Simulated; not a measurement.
# MnO (Fm-3m): a series of runs

The runs below take MnO through single point, with PBE.

Program: an electronic-structure code. These are calculated values, not measurements. Logs are shortened: lines on timing, memory, paths and dates and some standing lists are left out, and cuts for length are marked.

### Step 1. The crystal as given

It takes space group Fm-3m (No. 225, cubic). Conventional cell: a = 4.448 Å, b = 4.448 Å, c = 4.448 Å, α = 90.00°, β = 90.00°, γ = 90.00°. Mn (site symmetry m-3m) is surrounded by 6 O at 2.22 Å. Around O (site symmetry m-3m) lie 6 Mn at 2.22 Å.

The cell is a database's computed one.

### Step 2. Single point, PBE

Input file input.yaml:

```yaml
crystal:
  lattice:
    - [0.0, 2.2239077028, 2.2239077028]
    - [2.2239077028, 0.0, 2.2239077028]
    - [2.2239077028, 2.2239077028, 0.0]
  atoms:
    - { symbol: Mn, position: [0.0, 0.0, 0.0] }
    - { symbol: O, position: [0.5, 0.5, 0.5] }
hamiltonian:
  xc: pbe
  pseudopotentials: { kind: paw }
kpoints:
  mp_grid: { grid: [10, 10, 10] }
scf:
  occupations: { method: fermi_dirac, width: 0.05 }
output:
  forces: true
  stress: true
  eigenvalues: true
```

Potentials or basis: built-in PAW.

Launch:

```sh
$ dft run input.yaml --threads 2 --pin off --max-ram 5632MiB --backend cpu --events-out ev --progress --plain --runs-dir out
```

The log of the run:

```text
Warning: RAYON_NUM_THREADS=2 ignored (pool sized by the plan → 2); use --threads N
Engine: dft, aarch64-unknown-linux-gnu
Pseudopotentials: kind: paw
Pseudopotential: Mn, paw, valence charge 15, recommended cutoff 420 eV (normal), Mn.paw
Pseudopotential: O, paw, valence charge 6, recommended cutoff 420 eV (normal), O.paw
Functional definition: PBE
  parameter kappa = 0.804
  parameter beta = 0.06672455060314922
  exchange = pbe_x(kappa = kappa, mu = beta*pi^2/3)
  correlation = pbe_c(beta = beta)
Crystal: 2 atoms, lattice volume = 21.998 Å³
Basis set: ecut = 420 eV, 411 PW (Γ), exchange–correlation on 48×48×48 points (8 copies of the dense FFT grid, shifted against one another)
Bands: 15, of which v1, the nominal top of the filled ones, is band 11 counted from 1 (10 counted from 0)
Symmetry: 48 space group operations
Space group: Fm-3m (ITA 225), of the structure as read, at distance tolerance 2.8e-5 Å
k-points: 47 of 1000
Non-local potential: Mn, projectors of the file, l = 0: 3, l = 1: 2, l = 2: 3, l = 3: 1
Non-local potential: O, projectors of the file, l = 0: 2, l = 1: 2, l = 2: 1
PAW form: soft (Blöchl's): semilocal exchange-correlation on the pseudo side does not see the compensation charge
PAW one-centre angular grid: Mn, 590 points (default); XC on 64 Gauss nodes
PAW one-centre angular grid: O, 110 points (default); XC on 64 Gauss nodes
Initial density: superposition of atomic densities (neutral atoms: chi_scale 0, normalization atom), corrected by the library's trained network
Initial wavefunctions: pseudopotential atomic-orbital guess
Functional: x = pbe(κ = 0.804, μ = 0.2195149727645171), c = pbe(β = 0.06672455060314922)
SCF iter   1: F=—  HF=-4464.029003 eV  |F-HF|=—  |Δ(HF+E_count)|=         —  Δρ=5.81e-3  dr2=1.75e-3  ethr=1.77e-3  ⟨swp⟩=3.6  Hψ=2922  notcnv=0
preconditioner: auto → none  [metal: Δε(μ)=0.007 eV  Ē_g=9.481 eV  σ=0.050 eV  W_gap=0.04  n_scr=8 (ndim 8)  ℏωp=28.5 eV  f_vac=0.000  D(μ)=8.07/eV (n_scr^D=180)  sad-step TF]
SCF iter   2: F=—  HF=-4464.029224 eV  |F-HF|=—  |Δ(HF+E_count)|=   2.21e-4  Δρ=3.39e-3  dr2=7.20e-4  ethr=8.33e-6  ⟨swp⟩=1.1  Hψ=1087  notcnv=0
SCF iter   3: F=—  HF=-4464.029281 eV  |F-HF|=—  |Δ(HF+E_count)|=   5.71e-5  Δρ=2.36e-4  dr2=6.63e-6  ethr=3.43e-6  ⟨swp⟩=1.0  Hψ=705  notcnv=0
SCF iter   4: F=—  HF=-4464.029282 eV  |F-HF|=—  |Δ(HF+E_count)|=   1.13e-6  Δρ=9.16e-5  dr2=1.00e-6  ethr=3.16e-8  ⟨swp⟩=2.6  Hψ=1288  notcnv=0
iter 5 did not close the SCF: its close was put off for the readings that it lacked (scf_convergence_deferred on its scf_iter line)
SCF iter   5: F=-4464.029282 eV  HF=-4464.029282 eV  |F-HF|=1.37e-8  |Δ(HF+E_count)|=   1.62e-7  Δρ=1.58e-5  dr2=2.21e-8  ethr=4.77e-9  ⟨swp⟩=2.9  Hψ=1307  notcnv=0
SCF iter   6: F=-4464.029282 eV  HF=-4464.029282 eV  |F-HF|=4.92e-10  |Δ(HF+E_count)|=   1.85e-8  Δρ=3.70e-6  dr2=1.38e-9  ethr=1.05e-10  ⟨swp⟩=2.2  Hψ=2150  notcnv=0
SCF 1 converged in 6 iterations: F = -4464.029282 eV  dr2 = 1.38e-9
SCF converged after 6 iterations
Free energy (F): -4464.029282 eV
Harris-Foulkes:  -4464.029282 eV  (|F-HF|=4.92e-10)
Internal energy: -4463.963795 eV  (E = F + TS)
E sigma→0 (E₀):  -4463.996539 eV
Entropy (-TS):   -0.065487 eV (-32.743 meV/atom)
Fermi energy:    12.880130 eV
--- Per-component energies (eV) ---
  E_band       = -252.410073
  E_kinetic    = 474.180421
  E_local      = -2221.167804  (includes V_loc(G=0)·N_el)
  E_nonlocal   = 295.320819
  E_hartree    = 886.619181
  E_xc         = -183.680838
  E_vxc        = -234.628563  (∫ρ·V_xc dr)
  E_paw        = -1460.666010  (= ΣΔE_a)
  E_vpaw       = -339.357220  (= ΣTr[D̂ρ^β])
  E_aug_tail   = 0.002360  (compensation charges beyond the density's cutoff)
  E_ewald      = -2254.571925
  E_smearing   = -0.065487  (= −TS)
  E_closure    = -0.000000  (closes the sum)
  Σ components = -4464.029282   (vs F -4464.029282, Δ=0.00e0)
--- Forces (eV/Å), atoms counted from 1 ---
  atom   1  Mn    -0.00000000    -0.00000000     0.00000000
  atom   2  O      0.00000000    -0.00000000    -0.00000000
  max |Σ_I F_I| component: 1.86e-29 eV/Å
--- Stress (GPa, compression-positive) ---
      -33.948853      -0.000000      -0.000000
        0.000000     -33.948853       0.000000
       -0.000000       0.000000     -33.948853
  P = ⅓ Tr σ = -33.9489 GPa (-339.489 kbar)
--- Band table (eV; the first three rows and the last of 47) ---
  k-point 0: bands = ["-66.4394", "-35.1901", "-35.1901", "-35.1901", "-7.3032", "9.1230", "9.1230", "9.1230", "11.7406", "11.7406", "11.7406", "12.2992", "12.2992", "13.2205", "27.7157"]
  k-point 1: bands = ["-66.4388", "-35.1968", "-35.1910", "-35.1910", "-7.2248", "8.5092", "8.8732", "8.8732", "11.8428", "11.8428", "11.8457", "12.5831", "12.5831", "13.8176", "26.6950"]
  k-point 2: bands = ["-66.4370", "-35.2141", "-35.1931", "-35.1931", "-7.0127", "7.3383", "8.3616", "8.3616", "12.0561", "12.0832", "12.0832", "13.2260", "13.2260", "15.0518", "24.7626"]
  k-point 46: bands = ["-66.4303", "-35.2393", "-35.2280", "-35.2161", "-6.3597", "6.6204", "7.1383", "7.2610", "11.9368", "12.6276", "12.9759", "13.0687", "13.7372", "20.6565", "21.6299"]
```

Wall time 0.82 s (2 threads of Arm Neoverse V1, shared host); peak memory 0.28 GiB.

Results:

| Property | Result |
| --- | --- |
| Free energy | -4464.0293 eV |
| Pressure | -33.9 GPa |
| Band gap on the k mesh | none (metal or under the smearing width) |

Caveat: the pressure on the cell as given is tens of GPa; the pressure holds a Pulay correction of +0.6 GPa for the finite cutoff; an odd number of electrons without spin polarisation forces a metal; a magnetic or distorted state may lie lower; the run has no spin polarisation; semilocal functionals often make such compounds metallic where correlation or magnetic order opens a gap, which also shifts bond lengths.

### Step 3. Single point, PBE, collinear spin, ferromagnetic start

input.yaml: that of step 2 with these lines changed.

```diff
@@ -6,3 +6,3 @@
   atoms:
-    - { symbol: Mn, position: [0.0, 0.0, 0.0] }
+    - { symbol: Mn, position: [0.0, 0.0, 0.0], spin: 4.0 }
     - { symbol: O, position: [0.5, 0.5, 0.5] }
@@ -11,2 +11,4 @@
   pseudopotentials: { kind: paw }
+magnetization:
+  spin_polarized: true
 kpoints:
@@ -19 +21,5 @@
   eigenvalues: true
+  write_density: true
+  write_potential: true
+  elf: true
+  volumetric_format: npy
```

Potentials or basis: built-in PAW.

Launch:

```sh
$ dft run input.yaml --threads 2 --pin off --max-ram 5632MiB --backend cpu --events-out ev --progress --plain --runs-dir out
```

The log of the run:

```text
Warning: RAYON_NUM_THREADS=2 ignored (pool sized by the plan → 2); use --threads N
Engine: dft, aarch64-unknown-linux-gnu
Pseudopotentials: kind: paw
Pseudopotential: Mn, paw, valence charge 15, recommended cutoff 420 eV (normal), Mn.paw
Pseudopotential: O, paw, valence charge 6, recommended cutoff 420 eV (normal), O.paw
Functional definition: PBE
  parameter kappa = 0.804
  parameter beta = 0.06672455060314922
  exchange = pbe_x(kappa = kappa, mu = beta*pi^2/3)
  correlation = pbe_c(beta = beta)
Crystal: 2 atoms, lattice volume = 21.998 Å³
Basis set: ecut = 420 eV, 411 PW (Γ), exchange–correlation on 48×48×48 points (8 copies of the dense FFT grid, shifted against one another)
Bands: 17, of which v1, the nominal top of the filled ones, is band 11 counted from 1 (10 counted from 0)
Symmetry: 48 space group operations
Space group: Fm-3m (ITA 225), of the structure as read, at distance tolerance 2.8e-5 Å
Magnetic group: BNS 225.116 (UNI 1618), of the structure as read, at distance tolerance 2.8e-5 Å
k-points: 47 of 1000
Non-local potential: Mn, projectors of the file, l = 0: 3, l = 1: 2, l = 2: 3, l = 3: 1
Non-local potential: O, projectors of the file, l = 0: 2, l = 1: 2, l = 2: 1
PAW form: soft (Blöchl's): semilocal exchange-correlation on the pseudo side does not see the compensation charge
PAW one-centre angular grid: Mn, 590 points (default); XC on 64 Gauss nodes
PAW one-centre angular grid: O, 110 points (default); XC on 64 Gauss nodes
Initial density: superposition of atomic densities (chi_scale 0.1, normalization cell, long waves kept (reshape's long-wave potential 0.00 eV rms))
Starting moments: Σ|m| = 4 μB on 1 of 2 sites
Initial wavefunctions: pseudopotential atomic-orbital guess
[... 10 lines left out ...]
SCF iter   7: F=—  HF=-4466.173567 eV  |F-HF|=—  |Δ(HF+E_count)|=   6.77e-3  Δρ=1.80e-3 (↑1.08e-3 ↓1.80e-3)  dr2=1.34e-3  dr2_m=8.65e-5  M=4.787 μB ∫|m|=4.787 μB  β_m=0.80  ethr=3.13e-6  ⟨swp⟩=2.0  Hψ=3016  notcnv=0  defer=88
SCF iter   8: F=—  HF=-4466.174739 eV  |F-HF|=—  |Δ(HF+E_count)|=   1.17e-3  Δρ=1.22e-3 (↑1.22e-3 ↓5.20e-4)  dr2=2.62e-4  dr2_m=9.05e-5  M=4.793 μB ∫|m|=4.793 μB  β_m=0.67  ethr=3.13e-6  ⟨swp⟩=2.0  Hψ=2990  notcnv=0  defer=91
SCF iter   9: F=—  HF=-4466.174691 eV  |F-HF|=—  |Δ(HF+E_count)|=   4.79e-5  Δρ=1.61e-4 (↑1.61e-4 ↓6.84e-5)  dr2=2.03e-6  dr2_m=2.43e-6  M=4.792 μB ∫|m|=4.792 μB  β_m=0.83  ethr=1.25e-6  ⟨swp⟩=2.2  Hψ=2340  notcnv=0  defer=91
SCF iter  10: F=—  HF=-4466.174700 eV  |F-HF|=—  |Δ(HF+E_count)|=   8.99e-6  Δρ=4.13e-5 (↑3.09e-5 ↓4.13e-5)  dr2=4.70e-7  dr2_m=1.49e-7  M=4.792 μB ∫|m|=4.792 μB  β_m=0.76  ethr=9.65e-9  ⟨swp⟩=2.1  Hψ=2163  notcnv=0  defer=91
SCF iter  11: F=—  HF=-4466.174700 eV  |F-HF|=—  |Δ(HF+E_count)|=   2.68e-7  Δρ=5.30e-6 (↑5.30e-6 ↓5.30e-6)  dr2=5.95e-9  dr2_m=3.99e-9  M=4.792 μB ∫|m|=4.792 μB  β_m=0.88  ethr=2.24e-9  ⟨swp⟩=2.0  Hψ=2199  notcnv=0  defer=91
SCF iter  12: F=-4466.174700 eV  HF=-4466.174700 eV  |F-HF|=1.36e-11  |Δ(HF+E_count)|=   2.50e-9  Δρ=6.03e-7 (↑6.03e-7 ↓3.96e-7)  dr2=2.38e-11  dr2_m=4.62e-11  M=4.792 μB ∫|m|=4.792 μB  ethr=2.83e-11  ⟨swp⟩=6.4  Hψ=8237  notcnv=0
SCF 1 converged in 12 iterations: F = -4466.174700 eV  dr2 = 2.38e-11
SCF converged after 12 iterations
Magnetization: 4.7922 μB (12.8961 up, 8.1039 down)
Absolute magnetization: 4.7922 μB (∫|ρ↑−ρ↓|, with the PAW one-centre terms)
Spin contamination: 0.0104 ħ² per cell (⟨S²⟩ above its minimum at these occupations)
Per-site moments (μB) at R_I (Å): [(4.062732929688393, 0.9173619274050001), (0.23577271913404077, 0.9173619274050001)]
Free energy (F): -4466.174700 eV
Harris-Foulkes:  -4466.174700 eV  (|F-HF|=1.36e-11)
Internal energy: -4466.167522 eV  (E = F + TS)
E sigma→0 (E₀):  -4466.171111 eV
Entropy (-TS):   -0.007178 eV (-3.589 meV/atom)
Fermi energy:    13.384571 eV
--- Per-component energies (eV) ---
  E_band       = -247.822554
  E_kinetic    = 474.011217
  E_local      = -2233.117888  (includes V_loc(G=0)·N_el)
  E_nonlocal   = 302.710656
  E_hartree    = 895.345509
  E_xc         = -184.515271
  E_vxc        = -235.711315  (∫ρ·V_xc dr)
  E_paw        = -1466.032213  (= ΣΔE_a)
  E_vpaw       = -346.408915  (= ΣTr[D̂ρ^β])
  E_aug_tail   = 0.002392  (compensation charges beyond the density's cutoff)
  E_ewald      = -2254.571925
  E_smearing   = -0.007178  (= −TS)
  E_closure    = -0.000000  (closes the sum)
  Σ components = -4466.174700   (vs F -4466.174700, Δ=0.00e0)
--- Forces (eV/Å), atoms counted from 1 ---
  atom   1  Mn    -0.00000000     0.00000000     0.00000000
  atom   2  O      0.00000000    -0.00000000    -0.00000000
  max |Σ_I F_I| component: 1.31e-29 eV/Å
--- Stress (GPa, compression-positive) ---
        0.054132       0.000000       0.000000
        0.000000       0.054132       0.000000
        0.000000      -0.000000       0.054132
  P = ⅓ Tr σ = 0.0541 GPa (0.541 kbar)
--- Band table (eV; the first three rows and the last of 94) ---
  k-point 0 ↑: bands = ["-68.2189", "-36.9588", "-36.9588", "-36.9588", "-6.8932", "9.6230", "9.6230", "9.6230", "10.1729", "10.1729", "10.1729", "10.7025", "10.7025", "12.8283", "27.3082", "29.5917", "29.5917"]
  k-point 1 ↑: bands = ["-68.2182", "-36.9649", "-36.9596", "-36.9596", "-6.8085", "8.7517", "9.0849", "9.0849", "10.2897", "10.2897", "10.4277", "11.2468", "11.2468", "13.5261", "26.1885", "29.2331", "29.2331"]
  k-point 2 ↑: bands = ["-68.2166", "-36.9809", "-36.9616", "-36.9616", "-6.5786", "7.4231", "8.3576", "8.3576", "10.4993", "10.4993", "10.6845", "12.0992", "12.0992", "14.8378", "24.2030", "28.0256", "28.0256"]
  k-point 46 ↓: bands = ["-63.4286", "-32.3239", "-32.3108", "-32.2971", "-5.4465", "7.4191", "7.9864", "8.2242", "14.1617", "15.1106", "15.5411", "15.8186", "16.2530", "21.9359", "22.6371", "23.5030", "26.1783"]
```

rho_z.tsv:

```text
# z_ang	rho[e/angstrom^3]	rho_spin[e/angstrom^3]
# format = dft-planar-average/11
# lattice	0.000000000	2.223907703	2.223907703
# lattice	2.223907703	0.000000000	2.223907703
# lattice	2.223907703	2.223907703	0.000000000
# sites	2
# site	25	0.000000000	0.000000000	0.000000000
# site	8	2.223907703	2.223907703	2.223907703
0.000000	2.013105e0	6.300363e-1
0.131045	1.900191e0	5.923346e-1
0.262090	1.603544e0	4.943202e-1
0.393135	1.225930e0	3.711390e-1
0.524180	8.772783e-1	2.568413e-1
0.655225	6.286574e-1	1.696282e-1
[... 16 lines left out ...]
2.882990	1.603544e0	4.943202e-1
3.014035	1.900191e0	5.923346e-1
```

v_z.tsv:

```text
# z_ang	v_es[eV]	v_tot_up[eV]	v_tot_dn[eV]
# format = dft-planar-average/11
# xc	pbe
# density_cutoff_ev	1680
# datasets	Mn=:simpson_from_first_knot:soft	O=:simpson_from_first_knot:soft
# lattice	0.000000000	2.223907703	2.223907703
# lattice	2.223907703	0.000000000	2.223907703
# lattice	2.223907703	2.223907703	0.000000000
# sites	2
# site	25	0.000000000	0.000000000	0.000000000
# site	8	2.223907703	2.223907703	2.223907703
0.000000	6.083681e-1	-1.204127e1	-1.045464e1
0.131045	8.561362e-1	-1.174430e1	-1.016313e1
0.262090	1.587267e0	-1.086354e1	-9.311018e0
0.393135	2.770365e0	-9.451158e0	-7.959543e0
0.524180	4.334600e0	-7.636674e0	-6.233738e0
0.655225	6.116054e0	-5.643743e0	-4.358784e0
[... 16 lines left out ...]
2.882990	1.587267e0	-1.086354e1	-9.311018e0
3.014035	8.561362e-1	-1.174430e1	-1.016313e1
```

Run time: 2.9 s. Hardware: 2 threads of Arm Neoverse V1, shared host; peak memory 0.3 GiB.

What came out:

| Quantity | Value |
| --- | --- |
| Free energy | -4466.1747 eV |
| Pressure | 0.1 GPa |
| Band gap on the k mesh | none (metal or under the smearing width) |
| Net moment | 4.79 μB per cell |
| Absolute moment | 4.79 μB per cell |
| Site moments | Mn +4.06; O +0.24 μB |

Caveat: the pressure holds a Pulay correction of +0.6 GPa for the finite cutoff; a cell with one magnetic atom can't hold antiferromagnetic order, which such compounds often take; semilocal functionals often make such compounds metallic where correlation or magnetic order opens a gap, which also shifts bond lengths. With open d or f shells a metallic result of PBE can be an artefact of self-interaction; +U or a hybrid may open a gap.
